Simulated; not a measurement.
Before relaxation, 1 MeCN a cell, donor, over a hollow As-In site (InAs, F-43m (No. 216), (1 1 1) face):

```
CELL_PARAMETERS angstrom
8.74940 0.00000 0.00000
-4.37470 7.57720 0.00000
0.00000 0.00000 25.45521
ATOMIC_POSITIONS crystal
As 0.50000 0.00000 0.31428
As 0.50000 0.50000 0.31428
As 0.00000 0.00000 0.31428
As 0.00000 0.50000 0.31428
In 0.16667 0.83333 0.34936
In 0.16667 0.33333 0.34936
In 0.66667 0.83333 0.34936
In 0.66667 0.33333 0.34936
As 0.66667 0.83333 0.46448
As 0.66667 0.33333 0.46448
As 0.16667 0.83333 0.46448
As 0.16667 0.33333 0.46448
In 0.33333 0.66667 0.49006
In 0.33333 0.16667 0.49006
In 0.83333 0.66667 0.49006
In 0.83333 0.16667 0.49006
C 0.00000 0.00000 0.62207
C 0.00000 0.00000 0.56459
N 0.00000 0.00000 0.51913
H 0.96650 0.86728 0.63660
H 0.13271 0.09922 0.63660
H 0.90078 0.03350 0.63660
```

Method: DFT PBE, scalar-relativistic, plane waves, PAW. Settings: cutoff 420 eV, Γ-centred mesh 3×3×1 on the computed 22-atom cell, Gaussian smearing of 0.10 eV; no spin polarisation. The cell repeats along c with a dipole correction in the vacuum.

Atoms 1, 2, 3, 4, 5, 6, 7, 8 (counted from 1) are held. The cell is fixed. Force threshold 0.04 eV/Å.

```
step E − E_final (eV) largest force (eV/Å)
   1             1.604                 2.849
   2             1.017                 0.512
   3             0.685                 0.314
   4             0.467                 0.169
   5             0.297                 0.163
   6             0.190                 0.166
   7             0.117                 0.123
   8             0.065                 0.101
   9             0.043                 0.142
  10             0.017                 0.067
  11             0.016                 0.928
  12             0.003                 0.082
  13             0.001                 0.075
  14             0.000                 0.059
  15             0.000                 0.013
  16             0.000                 0.013
```

Question: What is the final structure?

Answer:
```
CELL_PARAMETERS angstrom
8.74940 0.00000 0.00000
-4.37470 7.57720 0.00000
0.00000 0.00000 25.45521
ATOMIC_POSITIONS crystal
As 0.50000 0.00000 0.31428
As 0.50000 0.50000 0.31428
As 0.00000 0.00000 0.31428
As 0.00000 0.50000 0.31428
In 0.16667 0.83333 0.34936
In 0.16667 0.33333 0.34936
In 0.66667 0.83333 0.34936
In 0.66667 0.33333 0.34936
As 0.64290 0.82150 0.46101
As 0.66667 0.33333 0.46393
As 0.17850 0.82139 0.46101
As 0.17861 0.35710 0.46101
In 0.33333 0.66667 0.51700
In 0.32063 0.16025 0.47757
In 0.83963 0.67937 0.47757
In 0.83975 0.16037 0.47757
C 0.00000 0.00000 0.69600
C 0.00000 0.00000 0.63893
N 0.00000 0.00000 0.59330
H 0.97998 0.87351 0.71088
H 0.12649 0.10647 0.71088
H 0.89353 0.02002 0.71088
```

The end is the local minimum or symmetric point that this start leads to. The slab is only 4.5 Å thick, so the energy isn't converged with thickness.

Cost: 1 run of about 36 core-minutes, on Arm Neoverse V2 (shared hosts).